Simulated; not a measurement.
Structures of GaAs: which is lowest?

Plane-wave DFT with scalar-relativistic PAW potentials, cutoff 420 eV, Γ-centred meshes chosen by cell and gap, Gaussian smearing with energies taken to zero width. Every cell was relaxed (cell and atoms) in a run of its own, within the symmetry of its start. Functional: PBE.

Relaxed structures (starts from databases or built by putting these elements on another compound's sites):
A. Cmcm, 4 atoms in the computed cell, a = 3.667 Å, b = 12.519 Å, c = 3.648 Å; sites (symmetry × multiplicity) Ga m2m × 4, As m2m × 4; start: built
B. P4/mmm, 2 atoms in the computed cell, a = 3.180 Å, c = 3.834 Å; sites (symmetry × multiplicity) Ga 4/mmm × 1, As 4/mmm × 1; start: built
C. Fm-3m, 2 atoms in the computed cell, a = 5.391 Å; sites (symmetry × multiplicity) Ga m-3m × 4, As m-3m × 4; start: built
D. R-3m, 2 atoms in the computed cell, a = 2.994 Å, c = 15.048 Å; sites (symmetry × multiplicity) Ga -3m × 3, As -3m × 3; start: built
E. Pmmm, 2 atoms in the computed cell, a = 2.699 Å, b = 2.744 Å, c = 5.449 Å; sites (symmetry × multiplicity) Ga mmm × 1, As mmm × 1; start: database
F. F-43m, 2 atoms in the computed cell, a = 5.746 Å; sites (symmetry × multiplicity) Ga -43m × 4, As -43m × 4; start: database
G. P6_3mc, 4 atoms in the computed cell, a = 4.049 Å, c = 6.673 Å; sites (symmetry × multiplicity) Ga 3m. × 2, As 3m. × 2; start: database

Rank them by energy. Could pressure change the order?

| structure | group | E − E(lowest) (meV/atom) | V (Å³/atom) | gap on mesh (eV) |
| --- | --- | --- | --- | --- |
| F | F-43m | 0.0 | 23.71 | 0.16 |
| G | P6_3mc | 11.3 | 23.69 | 0.18 |
| C | Fm-3m | 326 | 19.59 | 0.00 |
| A | Cmcm | 381 | 20.93 | 0.00 |
| E | Pmmm | 421 | 20.18 | 0.00 |
| B | P4/mmm | 538 | 19.38 | 0.00 |
| D | R-3m | 587 | 19.47 | 0.00 |

F is lowest, 11 meV/atom under G. C is denser by 4.13 Å³/atom, so pressure favours it: ΔE/ΔV, with ΔE in eV and 1 eV/Å³ = 160.2 GPa, gives about 13 GPa for equal enthalpy if both cells were rigid, a rough figure since the two compress differently. Other structures may lie lower than all of these, and vibrations aren't counted.

Time and hardware: 7 timed runs behind this (PBE cell relaxation; inputs of 2 to 4 atoms) took 6.8 s to 5.2 min of wall time each (median 85 s), on 1 to 2 threads of various AMD EPYC, Arm Neoverse and Intel Xeon processors. Launch command of the longest: `dft run input.yaml --threads 1 --pin off --max-ram 2560MiB --backend cpu --events-out ev --progress --plain --runs-dir out`. The hosts were shared with other jobs. The program was a development build.
